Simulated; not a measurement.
LaSF (started from an entry of an open crystallographic database), relaxed with r2SCAN. Space group P4/nmm (No. 129), tetragonal; conventional cell a = 4.054 Å, c = 6.972 Å, 19.10 Å³ an atom. La has 4 F at 2.58 Å and 5 S at 2.94–2.98 Å; S has 5 La at 2.94–2.98 Å; F has 4 La at 2.58 Å.

4 runs of a PAW code on this cell differ in the functional (and in the settings that go with it). Levels are in eV from each run's valence top; v1 is the last filled band, c1 the first empty one.

Run A, mean stress -0.7 GPa (compression positive):
```tsv
point	v4	v3	v2	v1	c1	c2
Γ	-1.35	-0.04	0.00	0.00	3.37	5.09
X	-1.77	-1.77	-1.00	-1.00	6.00	6.00
M	-1.37	-1.37	-0.57	-0.57	6.44	6.44
Z	-1.24	-0.71	-0.09	-0.09	4.09	4.16
```

Run B, mean stress +0.8 GPa (compression positive):
```tsv
point	v4	v3	v2	v1	c1	c2
Γ	-1.25	-0.07	-0.07	0.00	1.49	2.72
X	-1.60	-1.60	-0.92	-0.92	3.05	3.05
M	-1.20	-1.20	-0.52	-0.52	3.03	3.03
Z	-1.13	-0.69	-0.18	-0.18	2.02	2.19
```

Run C, mean stress 0.0 GPa (compression positive):
```tsv
point	v4	v3	v2	v1	c1	c2
Γ	-1.28	-0.08	-0.08	0.00	1.87	3.17
X	-1.65	-1.65	-0.93	-0.93	3.59	3.59
M	-1.23	-1.23	-0.53	-0.53	3.58	3.58
Z	-1.17	-0.65	-0.17	-0.17	2.42	2.59
```

Run D, mean stress -0.5 GPa (compression positive):
```tsv
point	v4	v3	v2	v1	c1	c2
Γ	-1.32	-0.02	0.00	0.00	2.41	4.09
X	-1.71	-1.71	-0.98	-0.98	4.96	4.96
M	-1.33	-1.33	-0.55	-0.55	5.33	5.33
Z	-1.21	-0.71	-0.09	-0.09	3.13	3.17
```

Q: Match the runs to PBE, r2SCAN, HSE06, r2SCAN0.

A: A is r2SCAN0, B is PBE, C is r2SCAN, D is HSE06. In order of the gap: PBE 1.49, r2SCAN 1.87, HSE06 2.41, r2SCAN0 3.37 eV. The stress vanishes for r2SCAN, which relaxed the cell.

No spin polarisation and no zero-point or thermal motion.

Spin-orbit coupling is left out.

The stress of a hybrid is loosely converged in these runs.

The meshes of the hybrids are coarse, so their gaps aren't converged to the digits shown.

Wall-clock times with 6 atoms in the input: PBE band structure, 5.9 s on 2 threads; r2SCAN single point, 7.7 s on 2 threads; PBE relaxation, 16 s on 2 threads; HSE06 single point, 19 s on one NVIDIA H100 GPU, with 2 threads; r2SCAN0 single point, 36 s on one NVIDIA H100 GPU, with 2 threads; r2SCAN relaxation, 37 s on 2 threads. They ran on 2 threads of AMD EPYC 7R13 (Zen 3), plus one NVIDIA H100 GPU for 2 of the runs. Each time covers all that its run computed. The hosts were shared with other jobs. The program was a development build.
